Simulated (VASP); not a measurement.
Wanted: the native input for a VASP 6.6.1 run.

- Task: core levels
- Functional: PBEsol
- Potentials or basis: VASP PAW PBE potentials, release 64 (In_d, Te)
- Cutoff: 520 eV
- k mesh: 9 × 9 × 9
- Occupations: methfessel-paxton, width 0.1 eV
- Spin: no spin polarisation
- Further INCAR settings: ALGO = Normal; EDIFF = 1e-06

The structure of InTe lies in POSCAR:

```
InTe
1.0
    0.0000000000      3.0800000000      3.0800000000
    3.0800000000      0.0000000000      3.0800000000
    3.0800000000      3.0800000000      0.0000000000
In Te
1 1
Direct
    0.0000000000      0.0000000000      0.0000000000
    0.5000000000      0.5000000000      0.5000000000
```

These files were run (other wordings do the same):

INCAR

```
SYSTEM = InTe
ALGO = Normal
EDIFF = 1E-6
ENCUT = 520
GGA = PS
ICORELEVEL = 1
ISIF = 2
ISMEAR = 1
LASPH = .TRUE.
LCHARG = .FALSE.
LREAL = .FALSE.
LWAVE = .FALSE.
NELM = 60
PREC = Accurate
SIGMA = 0.1
```

KPOINTS

```
k-points
0
G
  9 9 9
  0 0 0
```

Potentials or basis: VASP PAW PBE potentials, release 64 (In_d, Te).

Command:

```sh
$ cat potpaw_PBE.64/In_d/POTCAR potpaw_PBE.64/Te/POTCAR > POTCAR
$ mpirun -np 1 vasp_std > vasp.out
```

Results of the run:

The pressure is 0.0 GPa. The band gap on the k mesh is none (metal or under the smearing width).

Caveat: the PAW data sets were made with another functional, which shifts forces and pressure a little.

It took 16 s on 1 thread of Intel(R) Xeon(R) Platinum 8488C (Sapphire Rapids), on a shared host, peak memory 0.18 GiB.
